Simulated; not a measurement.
# CuO (Cc): settings compared, part 2 of 2

The steps go on from the part before.

### 4 Band structure, BLYP

input.yaml reads:

```yaml
crystal:
  lattice:
    - [2.34464976, -1.71339982, 0.0]
    - [2.34464976, 1.71339982, 0.0]
    - [-0.86054991, 0.0, 5.05943948]
  atoms:
    - { symbol: Cu, position: [0.0032, 0.4968, 0.0] }
    - { symbol: Cu, position: [0.4968, 0.0032, 0.5] }
    - { symbol: O, position: [0.5714, 0.4056, 0.2537] }
    - { symbol: O, position: [0.4056, 0.5714, 0.7537] }
hamiltonian:
  xc: blyp
  pseudopotentials: { kind: paw }
kpoints:
  mp_grid: { grid: [10, 10, 5] }
  band_path:
    path:
      - [[0.0, 0.0, 0.0], [-0.5, -0.5, 0.0], [-0.5249461988, -0.5249461988, 0.3256423996], [-0.5, -0.5, 0.5], [-0.6336779992, -0.3663220008, 0.5]]
      - [[-0.3663220008, 0.3663220008, 0.5], [0.0, 0.0, 0.5], [-0.4750538012, -0.4750538012, 0.6743576004]]
      - [[-0.5, -0.5, 0.0], [-0.612631459, -0.387368541, 0.0]]
      - [[-0.387368541, 0.387368541, 0.0], [0.0, 0.0, 0.0], [-0.5, 0.0, 0.0]]
      - [[-0.5, 0.0, 0.5], [0.0, 0.0, 0.0]]
    npoints: 14
scf:
  occupations: { method: fermi_dirac, width: 0.05 }
  n_extra_bands: 10
output:
  forces: true
  stress: true
  eigenvalues: true
  fatbands: true
```

Potentials or basis: built-in PAW.

Started as:

```
$ dft run input.yaml --threads 2 --pin off --max-ram 5632MiB --backend cpu --events-out ev --progress --plain --runs-dir out
```

Log:

```text
Warning: RAYON_NUM_THREADS=2 ignored (pool sized by the plan → 2); use --threads N
scf.n_extra_bands = 10 over 25 filled bands (N_el = 50.0): the run solves 35 bands
Engine: dft, aarch64-unknown-linux-gnu
Pseudopotentials: kind: paw
Pseudopotential: Cu, paw, valence charge 19, recommended cutoff 420 eV (normal), Cu.paw
Pseudopotential: O, paw, valence charge 6, recommended cutoff 420 eV (normal), O.paw
Functional definition: BLYP
  parameter beta = 0.0042
  parameter a = 0.04918
  parameter b = 0.132
  parameter c = 0.2533
  parameter d = 0.349
  exchange = b88_x(beta = beta)
  correlation = lyp_c(a = a, b = b, c = c, d = d)
Crystal: 4 atoms, lattice volume = 40.651 Å³
Basis set: ecut = 420 eV, 789 PW (Γ), exchange–correlation on 40×40×72 points (8 copies of the dense FFT grid, shifted against one another)
Bands: 35, of which v1, the nominal top of the filled ones, is band 25 counted from 1 (24 counted from 0)
Symmetry: 2 space group operations
Space group: Cc (ITA 9), of the structure as read, at distance tolerance 3.4e-5 Å
k-points: 141 of 500 (time reversal used)
Non-local potential: Cu, projectors of the file, l = 0: 3, l = 1: 2, l = 2: 3, l = 3: 1
Non-local potential: O, projectors of the file, l = 0: 2, l = 1: 2, l = 2: 1
PAW form: soft (Blöchl's): semilocal exchange-correlation on the pseudo side does not see the compensation charge
PAW frozen core: Cu, regenerated for the run's functional, and the local potential with it (the file was generated under x = pbe(κ = 0.804, μ = 0.2195149727645171), c = pbe(β = 0.06672455060314922))
PAW frozen core: O, regenerated for the run's functional, and the local potential with it (the file was generated under x = pbe(κ = 0.804, μ = 0.2195149727645171), c = pbe(β = 0.06672455060314922))
PAW one-centre angular grid: Cu, 590 points (default); XC on 64 Gauss nodes
PAW one-centre angular grid: O, 110 points (default); XC on 64 Gauss nodes
Initial density: superposition of atomic densities (neutral atoms: chi_scale 0, normalization atom), corrected by the library's trained network
Initial wavefunctions: pseudopotential atomic-orbital guess
Functional: x = b88, c = lyp
SCF iter   1: F=—  HF=-14404.488787 eV  |F-HF|=—  |Δ(HF+E_count)|=         —  Δρ=2.06e-2  dr2=1.21e-1  ethr=1.77e-3  ⟨swp⟩=5.5  Hψ=18729  notcnv=0  defer=76
preconditioner: auto → Kerker (q_TF=auto, 2.824 Å⁻¹)  [metal: Δε(μ)=0.019 eV  Ē_g=15.900 eV  σ=0.050 eV  W_gap=0.09  n_scr=20 (ndim 8)  ℏωp=34.0 eV  f_vac=0.000  D(μ)=2.39/eV (n_scr^D=26)]
SCF iter   2: F=—  HF=-14404.465081 eV  |F-HF|=—  |Δ(HF+E_count)|=   2.37e-2  Δρ=9.38e-3  dr2=2.92e-2  ethr=2.42e-4  ⟨swp⟩=2.0  Hψ=6898  notcnv=0  defer=475
SCF iter   3: F=—  HF=-14404.458804 eV  |F-HF|=—  |Δ(HF+E_count)|=   6.28e-3  Δρ=1.90e-3  dr2=1.42e-3  ethr=5.83e-5  ⟨swp⟩=2.0  Hψ=7348  notcnv=0  defer=475
SCF iter   4: F=—  HF=-14404.458621 eV  |F-HF|=—  |Δ(HF+E_count)|=   1.83e-4  Δρ=1.11e-3  dr2=3.84e-4  ethr=2.84e-6  ⟨swp⟩=2.1  Hψ=6468  notcnv=0  defer=475
SCF iter   5: F=—  HF=-14404.458618 eV  |F-HF|=—  |Δ(HF+E_count)|=   3.29e-6  Δρ=2.09e-4  dr2=1.50e-5  ethr=7.68e-7  ⟨swp⟩=2.5  Hψ=6516  notcnv=0  defer=475
SCF iter   6: F=—  HF=-14404.458626 eV  |F-HF|=—  |Δ(HF+E_count)|=   7.59e-6  Δρ=4.66e-5  dr2=5.31e-7  ethr=3.00e-8  ⟨swp⟩=2.0  Hψ=6407  notcnv=0  defer=475
SCF iter   7: F=—  HF=-14404.458626 eV  |F-HF|=—  |Δ(HF+E_count)|=   4.41e-7  Δρ=1.99e-5  dr2=1.42e-7  ethr=2.00e-10  ⟨swp⟩=8.0  Hψ=24004  notcnv=0
SCF iter   8: F=-14404.458626 eV  HF=-14404.458626 eV  |F-HF|=8.62e-9  |Δ(HF+E_count)|=   3.20e-8  Δρ=3.62e-6  dr2=5.03e-9  ethr=2.00e-10  ⟨swp⟩=4.7  Hψ=17174  notcnv=0
SCF 1 converged in 8 iterations: F = -14404.458626 eV  dr2 = 5.03e-9
NSCF: frozen V_eff on 145 k-points
SCF converged after 8 iterations
Free energy (F): -14404.458626 eV
Harris-Foulkes:  -14404.458626 eV  (|F-HF|=8.62e-9)
Internal energy: -14404.439593 eV  (E = F + TS)
E sigma→0 (E₀):  -14404.449109 eV
Entropy (-TS):   -0.019033 eV (-4.758 meV/atom)
Fermi energy:    12.515345 eV
--- Per-component energies (eV) ---
  E_band       = -839.254530
  E_kinetic    = 945.319599
  E_local      = -9673.443931  (includes V_loc(G=0)·N_el)
  E_nonlocal   = 869.637575
  E_hartree    = 4199.163975
  E_xc         = -320.701338
  E_vxc        = -410.389882  (∫ρ·V_xc dr)
  E_paw        = -3667.590955  (= ΣΔE_a)
  E_vpaw       = -968.707575  (= ΣTr[D̂ρ^β])
  E_aug_tail   = 0.005514  (compensation charges beyond the density's cutoff)
  E_ewald      = -6756.836478
  E_core_change = 0.006447  (= ΣΔE_core)
  E_smearing   = -0.019033  (= −TS)
  E_closure    = -0.000000  (closes the sum)
  Σ components = -14404.458626   (vs F -14404.458626, Δ=0.00e0)
--- Forces (eV/Å), atoms counted from 1 ---
  atom   1  Cu    -0.64459033     0.35769228     0.25082966
  atom   2  Cu    -0.64459033    -0.35769228     0.25082966
  atom   3  O      0.64458738     0.27244073    -0.25082750
  atom   4  O      0.64458738    -0.27244073    -0.25082750
  max |Σ_I F_I| component: 5.91e-6 eV/Å
--- Stress (GPa, compression-positive) ---
       12.079402       0.000000      -1.916213
        0.000000      12.970106       0.000000
       -1.916218       0.000000      12.157739
  P = ⅓ Tr σ = 12.4024 GPa (124.024 kbar)
--- Band table (eV; the first three rows and the last of 141) ---
  k-point 0: bands = ["-99.9200", "-99.9193", "-57.5436", "-57.5432", "-57.5182", "-57.5091", "-57.1035", "-57.1031", "-7.3303", "-6.0188", "4.4386", "6.9654", "7.3197", "9.1060", "9.2015", "9.2769", "9.4339", "9.7263", "9.8168", "9.9537", "10.1587", "10.2471", "10.3376", "10.7983", "12.7166", "13.4221", "14.3344", "18.8066", "20.6395", "25.8690", "28.4082", "29.1335", "29.4075", "29.5999", "30.4582"]
  k-point 1: bands = ["-99.9199", "-99.9194", "-57.5436", "-57.5433", "-57.5173", "-57.5100", "-57.1035", "-57.1031", "-7.2241", "-6.1688", "4.8071", "7.0496", "7.3410", "8.5025", "8.8827", "8.9654", "9.5328", "9.6690", "9.9493", "10.0129", "10.2043", "10.3901", "10.6409", "10.7103", "12.6837", "13.2761", "14.8612", "18.1616", "21.5566", "25.9239", "27.8464", "27.8660", "29.5122", "29.7705", "30.9958"]
  k-point 2: bands = ["-99.9198", "-99.9196", "-57.5435", "-57.5433", "-57.5151", "-57.5123", "-57.1034", "-57.1032", "-6.9308", "-6.5311", "5.7961", "7.0537", "7.2681", "7.5340", "8.4821", "8.5188", "9.6807", "9.7548", "10.0417", "10.0749", "10.1688", "10.3605", "10.8834", "11.0023", "12.6615", "12.9252", "15.9616", "17.1098", "23.3162", "25.2785", "26.6944", "27.1277", "29.7086", "29.9374", "30.9540"]
  k-point 140: bands = ["-99.9184", "-99.9183", "-57.5571", "-57.5560", "-57.5134", "-57.5116", "-57.1120", "-57.1111", "-5.9530", "-5.8476", "5.7342", "6.2353", "6.8979", "6.9559", "7.3606", "7.7383", "9.6480", "9.9267", "10.1886", "10.2058", "10.7454", "10.7479", "11.1280", "11.2389", "11.8312", "12.4885", "17.3227", "18.4419", "21.1527", "21.8104", "25.4785", "25.5666", "28.3398", "28.4893", "28.6892"]
```

Wall time 19 s (2 threads of Arm Neoverse V2, shared host); peak memory 0.4 GiB.

What came out:

| Item | Value |
| --- | --- |
| Free energy | -14404.4586 eV |
| Pressure | 12.4 GPa |
| Largest force | 0.779 eV/Å |
| Band gap on the k mesh | none (metal or under the smearing width) |

Forces in eV/Å, atoms in the order of the input:
```
Cu  -0.645  0.358  0.251
Cu  -0.645 -0.358  0.251
O    0.645  0.272 -0.251
O    0.645 -0.272 -0.251
```

Stress tensor (GPa, compression positive):
```
12.08  0.00 -1.92
 0.00 12.97  0.00
-1.92  0.00 12.16
```

Levels at the corners of the path, in eV from the Fermi level:
```
point  band 23  band 24  band 25  band 26  band 27  band 28
    Γ    -2.18    -1.72     0.20     0.91     1.82     6.29
    Y    -1.67    -1.27    -0.69     1.05     3.55     7.03
    F    -1.38    -1.35    -0.67     0.20     4.41     6.22
    L    -1.34    -1.34    -0.40    -0.40     5.35     5.35
    I    -1.53    -1.53    -0.28    -0.28     5.95     5.95
   I1    -1.53    -1.53    -0.28    -0.28     5.95     5.95
    Z    -1.51    -1.51     0.24     0.24     4.03     4.03
   F1    -1.38    -1.35    -0.67     0.20     4.41     6.22
    Y    -1.67    -1.27    -0.69     1.05     3.55     7.03
   X1    -1.43    -1.36    -1.32     0.88     5.01     7.23
    X    -1.43    -1.36    -1.32     0.88     5.01     7.23
    Γ    -2.18    -1.72     0.20     0.91     1.82     6.29
    N    -1.53    -1.44    -0.03     0.29     4.97     6.41
    M    -1.76    -1.65    -0.12     0.72     5.27     6.48
    Γ    -2.18    -1.72     0.20     0.91     1.82     6.29
```

Caveat: the pressure holds a Pulay correction of +0.9 GPa for the finite cutoff; the run has no spin polarisation; semilocal functionals often make such compounds metallic where correlation or magnetic order opens a gap, which also shifts bond lengths; the PAW data sets come from PBE, with cores solved anew for the run's functional, which leaves a small shift of forces and pressure. With open d or f shells a metallic result of BLYP can be an artefact of self-interaction; +U or a hybrid may open a gap.

### 5 The runs side by side

```tsv
task	level	points for each segment of the path	gap on the mesh (eV)	pressure (GPa)	largest force (eV/Å)
band structure	LDA	14	none	-9.6	0.79
density of states	PBEsol	-	none	-2.7	0.76
band structure	BLYP	14	none	12.4	0.78
```

Alike in all rows: potentials or basis built-in PAW; no spin polarisation; cell as given; k mesh 10 × 10 × 5; cutoff (eV) 420; smearing fermi-dirac 0.05 eV.

Every run on the cell as given and a fine mesh finds a metal. The pressure there spans -9.6 GPa (LDA) to 12.4 GPa (BLYP); a positive pressure means that this level wants a larger cell, a negative one a smaller.

Caveats: the run has no spin polarisation; semilocal functionals often make such compounds metallic where correlation or magnetic order opens a gap, which also shifts bond lengths; the PAW data sets come from PBE, with cores solved anew for the run's functional, which leaves a small shift of forces and pressure.

Absolute energies hang on the potentials; compare differences alone.
